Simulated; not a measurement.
A plane-wave DFT run (scalar-relativistic PAW potentials unless the input names others): input and command.

```yaml
crystal:
  lattice:
    - [0.0, 4.1217742148, 4.1217742148]
    - [4.1217742148, 0.0, 4.1217742148]
    - [4.1217742148, 4.1217742148, 0.0]
  atoms:
    - { symbol: Bi, position: [0.5, 0.5, 0.5] }
    - { symbol: Bi, position: [0.75, 0.75, 0.75] }
    - { symbol: Au, position: [0.125, 0.125, 0.125] }
    - { symbol: Au, position: [0.625, 0.125, 0.125] }
    - { symbol: Au, position: [0.125, 0.125, 0.625] }
    - { symbol: Au, position: [0.125, 0.625, 0.125] }
basis:
  ecutwfc: 420
kpoints:
  mp_grid: { grid: [8, 8, 8] }
hamiltonian:
  xc: pbe
scf:
  occupations: { method: gaussian, width: 2.0 }
  max_iter: 50
output:
  forces: true
  eigenvalues: true
  stress: true
```

```bash
dft run input.yaml --threads 1 --pin off --max-ram 2560MiB --backend cpu --events-out ev --progress --plain --runs-dir out
```

Abridged log:
```
Basis set: ecut = 420 eV, 2733 PW (Γ), exchange–correlation on 80×80×80 points (8 copies of the dense FFT grid, shifted against one another)
Bands: 80, of which v1, the nominal top of the filled ones, is band 53 counted from 1 (52 counted from 0)
Symmetry: 48 space group operations
k-points: 29 of 512
SCF iter   1: F=—  HF=-77393.085459 eV  |F-HF|=—  |Δ(HF+E_count)|=         —  Δρ=7.49e-3  dr2=1.72e-1  ethr=1.77e-3  ⟨swp⟩=11.0  Hψ=11051  notcnv=0
SCF iter   2: F=—  HF=-77393.055631 eV  |F-HF|=—  |Δ(HF+E_count)|=   2.98e-2  Δρ=2.46e-3  dr2=2.27e-2  ethr=1.63e-4  ⟨swp⟩=1.0  Hψ=2668  notcnv=0
SCF iter   3: F=—  HF=-77393.051385 eV  |F-HF|=—  |Δ(HF+E_count)|=   4.25e-3  Δρ=9.50e-4  dr2=3.06e-3  ethr=2.14e-5  ⟨swp⟩=1.0  Hψ=2134  notcnv=0
SCF iter   4: F=—  HF=-77393.050567 eV  |F-HF|=—  |Δ(HF+E_count)|=   8.18e-4  Δρ=1.74e-4  dr2=8.08e-5  ethr=2.89e-6  ⟨swp⟩=2.6  Hψ=3246  notcnv=0
SCF iter   5: F=—  HF=-77393.050545 eV  |F-HF|=—  |Δ(HF+E_count)|=   2.18e-5  Δρ=6.83e-5  dr2=9.92e-6  ethr=7.62e-8  ⟨swp⟩=2.0  Hψ=3280  notcnv=0
SCF iter   6: F=—  HF=-77393.050543 eV  |F-HF|=—  |Δ(HF+E_count)|=   1.37e-6  Δρ=1.11e-5  dr2=2.02e-7  ethr=9.36e-9  ⟨swp⟩=2.7  Hψ=3623  notcnv=0
SCF iter   7: F=-77393.050543 eV  HF=-77393.050543 eV  |F-HF|=2.75e-9  |Δ(HF+E_count)|=   1.26e-8  Δρ=2.29e-6  dr2=9.06e-9  ethr=9.43e-11  ⟨swp⟩=11.0  Hψ=10717  notcnv=0
SCF 1 converged in 7 iterations: F = -77393.050543 eV  dr2 = 9.06e-9
SCF converged after 7 iterations
Free energy (F): -77393.050543 eV
Harris-Foulkes:  -77393.050543 eV  (|F-HF|=2.75e-9)
Internal energy: -77387.193559 eV  (E = F + TS)
E sigma→0 (E₀):  -77390.122051 eV
Entropy (-TS):   -5.856984 eV (-976.164 meV/atom)
Fermi energy:    15.010476 eV
--- Forces (eV/Å), atoms counted from 1 ---
  atom   1  Bi     0.00000000     0.00000000     0.00000000
  atom   2  Bi     0.00000000     0.00000000     0.00000000
  atom   3  Au     0.00000000     0.00000000     0.00000000
  atom   4  Au     0.00000000     0.00000000     0.00000000
  atom   5  Au     0.00000000     0.00000000     0.00000000
  atom   6  Au     0.00000000     0.00000000     0.00000000
--- Stress (GPa, compression-positive) ---
       -1.536361       0.000000       0.000000
        0.000000      -1.536361       0.000000
        0.000000       0.000000      -1.536361
  P = ⅓ Tr σ = -1.5364 GPa (-15.364 kbar)
```

What is wrong with this input?

The fault is a smearing of electronvolts (scf.occupations: {"method": "gaussian", "width": 0.1} → {"method": "gaussian", "width": 2.0}, the first being the value of the sound run). Setting it back cures it. The run converged all the same, with an energy at zero smearing 80.40 meV/atom above the reference's, pressure -1.54 GPa, largest force 0.000 eV/Å, no gap on the mesh, so convergence alone doesn't show that an input is right. A reference run from the same start on usual settings converged with pressure -5.08 GPa, largest force 0.000 eV/Å, no gap on the mesh.

It took 18 s on 1 thread of Arm Neoverse V2 (shared host), peak memory 0.53 GiB.